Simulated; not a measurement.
The system is TiRu.

```
Ru Ti
1.0
     3.06700    0.00000    0.00000
     0.00000    3.06700    0.00000
     0.00000    0.00000    3.06700
Ru Ti
1 1
Direct
  0.00000 0.00000 0.00000
  0.50000 0.50000 0.50000
```

Program: an electronic-structure code. Alike in all runs: potentials or basis built-in PAW; no spin polarisation; cell as given; k mesh 5 × 5 × 5; smearing fermi-dirac 0.05 eV.

Q: Order these runs on this cell by their band gap on the k mesh, lowest first.
A. level r2SCAN0; cutoff (eV) 500; mesh quality not flagged
B. level HSEsol; cutoff (eV) 420; points for each segment of the path 4; mesh quality coarse
C. level PBE0; cutoff (eV) 420; mesh quality not flagged
D. level r2SCAN50; cutoff (eV) 500; mesh quality not flagged
E. level HF; cutoff (eV) 420; mesh quality not flagged

A: B (metal), C (0.74 eV), A (0.91 eV), D (2.47 eV), E (6.20 eV).

Caveats: some runs use coarse meshes; odd divisions of the mesh miss points on the zone boundary, where band edges often lie, so the gap on the mesh can be too wide (some runs).

A k mesh can miss the band edges.

Cost: 5 timed runs behind this (inputs of 2 atoms) took 12 to 48 s of wall time each (median 22 s), on 2 threads of AMD EPYC (Zen 3) or AMD EPYC 7R13 (Zen 3), plus one NVIDIA H100 GPU for 4 of the runs. The hosts were shared, and the program was a development build.
